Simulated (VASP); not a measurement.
Crystal: BaB6.

```
Ba B
1.0
     4.26800    0.00000    0.00000
     0.00000    4.26800    0.00000
     0.00000    0.00000    4.26800
Ba B
1 6
Direct
  0.00000 0.00000 0.00000
  0.50000 0.50000 0.79300
  0.50000 0.50000 0.20700
  0.50000 0.79300 0.50000
  0.79300 0.50000 0.50000
  0.50000 0.20700 0.50000
  0.20700 0.50000 0.50000
```

- Program: VASP 6.6.1
- Task: single point
- Functional: PBE
- Potentials or basis: VASP PAW PBE potentials, release 64 (Ba_sv, B)
- Cutoff: 520 eV
- k mesh: 6 × 6 × 6
- Occupations: fermi-dirac, width 0.05 eV
- Spin: no spin polarisation

On this cell: pressure 1.6 GPa; largest force 0.412 eV/Å; band gap on the k mesh 0.07 eV, direct.

The same run follows on a disturbed copy (atoms moved at random, drawn with an rms of 0.05 Å):

```xyz
7
Lattice="4.2680 0.0000 0.0000 0.0000 4.2680 0.0000 0.0000 0.0000 4.2680" Properties=species:S:1:pos:R:3 pbc="T T T"
Ba   -0.0053   -0.0258   -0.0216
B     2.1159    2.1564    3.4339
B     2.1163    2.1491    0.8714
B     2.1027    3.3768    2.1193
B     3.3708    2.1822    2.1699
B     2.1131    0.8526    2.1279
B     0.8915    2.1228    2.1182
```

**Question.** What does the disturbed cell give?

**Answer.** The energy moves by +14.3 meV/atom; pressure 1.2 GPa; largest force 1.308 eV/Å; band gap on the k mesh none (metal or under the smearing width).

Forces on the atoms (eV/Å):
```
Ba  -0.082  0.237  0.135
B    0.077 -0.390 -1.246
B    0.264 -0.349  0.546
B    0.204  0.586  0.309
B    0.410 -0.927 -0.421
B    0.201  0.721  0.109
B   -1.074  0.123  0.568
```

Stress tensor (GPa, compression positive):
```
 2.66 -0.73 -0.85
-0.73  1.12  0.17
-0.85  0.17 -0.08
```

Caveats: spin-orbit coupling is left out, which moves the levels of the heavy elements (some runs).

Cost: of two timed runs behind this (PBE single point; inputs of 7 atoms), the shorter took 28 s of wall time and the longer 2.1 min, on one MPI rank of Intel Xeon Platinum 8259CL (Skylake/Cascade Lake). Launch command: `mpirun -np 1 vasp_std > vasp.out`. The hosts were shared with other jobs, which can slow a run.
